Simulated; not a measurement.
Wanted: the native input for a run.

- Task: relaxation of cell and atoms
- Functional: revPBE
- Potentials or basis: built-in PAW
- Cutoff: 420 eV (not typed: the program's choice for these potentials)
- k mesh: 8 × 8 × 8
- Occupations: fermi-dirac, width 0.05 eV
- Spin: no spin polarisation

AlAs:

```
As Al
1.0
     0.00000    2.83040    2.83040
     2.83040    0.00000    2.83040
     2.83040    2.83040    0.00000
As Al
1 1
Direct
  0.75000 0.75000 0.75000
  0.00000 0.00000 0.00000
```

One way to write it, as run:

input.yaml

```yaml
crystal:
  lattice:
    - [0.0, 2.8304, 2.8304]
    - [2.8304, 0.0, 2.8304]
    - [2.8304, 2.8304, 0.0]
  atoms:
    - { symbol: As, position: [0.75, 0.75, 0.75] }
    - { symbol: Al, position: [0.0, 0.0, 0.0] }
hamiltonian:
  xc: revpbe
  pseudopotentials: { kind: paw }
kpoints:
  mp_grid: { grid: [8, 8, 8] }
scf:
  occupations: { method: fermi_dirac, width: 0.05 }
output:
  forces: true
  stress: true
relax:
  f_tol: 0.01
  max_steps: 40
  cell: { stress_tol: 0.05 }
```

Potentials or basis: built-in PAW.

The run is started by

```console
$ dft run input.yaml --threads 2 --pin off --max-ram 5632MiB --backend cpu --events-out ev --progress --plain --runs-dir out
```

Results of the run:

| Property | Result |
| --- | --- |
| Relaxed volume | 23.89 Å³/atom |
| Relaxed cell | a = 4.073 Å, b = 4.073 Å, c = 4.073 Å, α = 60.00°, β = 60.00°, γ = 60.00° |
| Space group after relaxing (to 0.05 Å) | F-43m (No. 216) |
| Energy gained by relaxing | 13.7 meV/atom |
| Ionic steps | 6 |
| Pressure after relaxing | 0.0 GPa |
| Band gap on the k mesh | 1.59 eV |

Caveat: the plane-wave basis is chosen anew once the cell has moved, so the energies of steps on either side of that aren't comparable; the PAW data sets come from PBE, with cores solved anew for the run's functional, which leaves a small shift of forces and pressure.

Wall time 15 s on 2 threads of Intel(R) Xeon(R) Processor @ 2.50GHz (Skylake/Cascade Lake) (shared host), peak memory 0.35 GiB.
